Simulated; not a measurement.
**Cu₃Pt under pressure**

The calculation used an electronic-structure code, DFT PBEsol, scalar-relativistic, plane waves, PAW. Cutoff 420 eV, 12×12×12 k-points (Γ-centred), Fermi-Dirac smearing of 0.15 eV. No spin polarisation. Phonons by linear response, acoustic sum rule imposed.

Relaxed structure:
```
Cu Pt
1.0
     3.66732    0.00000    0.00000
     0.00000    3.66732    0.00000
     0.00000    0.00000    3.66732
Cu Pt
3 1
Direct
  0.00000 0.50000 0.50000
  0.50000 0.00000 0.50000
  0.50000 0.50000 0.00000
  0.00000 0.00000 0.00000
```

In a metal, frequencies and elastic constants depend on the k mesh and the smearing, soft modes and shear constants most. Spin–orbit coupling is left out, which matters for heavy elements.

Question: The cell is relaxed again at 5 and 15 GPa. How do volume, gap and optical modes at Γ (cm⁻¹, counted from the lowest optical one; a degenerate one stands once) change?

Answer:
```csv
,0 GPa,5 GPa,15 GPa
V/V0,1.000,0.976,0.938
gap (eV),0.00,0.00,0.00
mode 1,143,149,161
mode 4,187,197,215
mode 7,240,254,278
```

Cost: 3 timed runs behind this (PBEsol phonon) took 4.9 to 7.9 min of wall time each, on one thread of Arm Neoverse V2. Launch command: `dft run input.yaml --threads 1 --pin off --max-ram 3072MiB --backend cpu --events-out ev --progress --plain --runs-dir out`. The hosts were shared with other jobs. The program was a development build.
